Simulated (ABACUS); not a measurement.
TaC: single point with PBE

TaC:

```
CELL_PARAMETERS angstrom
0.00000 2.22300 2.22300
2.22300 0.00000 2.22300
2.22300 2.22300 0.00000
ATOMIC_POSITIONS crystal
Ta 0.00000 0.00000 0.00000
C 0.50000 0.50000 0.50000
```

```yaml
Program: ABACUS 3.10.1
Task: single point
Functional: PBE
Potentials_or_basis: SPMS ONCV 1.0 PBE
Cutoff: 1361 eV
Density_cutoff: 5442 eV
Basis: TZDP LCAO (the cutoffs set its grid)
k_mesh: 9 × 9 × 9
Occupations: fermi-dirac, width 0.05 eV
Spin: no spin polarisation
Orbital_files: Ta Ta_confined-atom_7au_4s3p3d1f.orb, C C_confined-atom_6au_3s3p2d1f.orb
Radial_cutoff_of_the_potentials_pseudo_rcut: 10 bohr
SCF_threshold_on_the_density: 1e-07
Max_SCF_steps: 100
Eigensolver: genelpa
Mixing: broyden
Mixing_share: 0.7
Symmetry_key: 1
Bands: 19
```

```json
{
 "Pressure": "6.9 GPa",
 "Band gap on the k mesh": "none (metal or under the smearing width)",
 "Mulliken charges": "Ta +0.83; C -0.83 e"
}
```

Levels at points of the mesh, in eV from the Fermi level:
| k point | band 7 | band 8 | band 9 | band 10 | band 11 | band 12 |
| --- | --- | --- | --- | --- | --- | --- |
| (0.00, 0.00, 0.00) | -1.29 | -1.29 | -0.46 | -0.46 | -0.46 | 0.71 |

It took 10 s on 4 MPI ranks on Intel(R) Xeon(R) Platinum 8488C (Sapphire Rapids), on a shared host, peak memory 0.56 GiB a rank.

Caveat: the atomic orbitals were generated for these runs and aren't a published set; Mulliken charges move with the basis; the basis of atomic orbitals isn't converged, which shifts pressures, moduli and gaps. The run has no spin-orbit coupling, so splittings on Ta are missing.
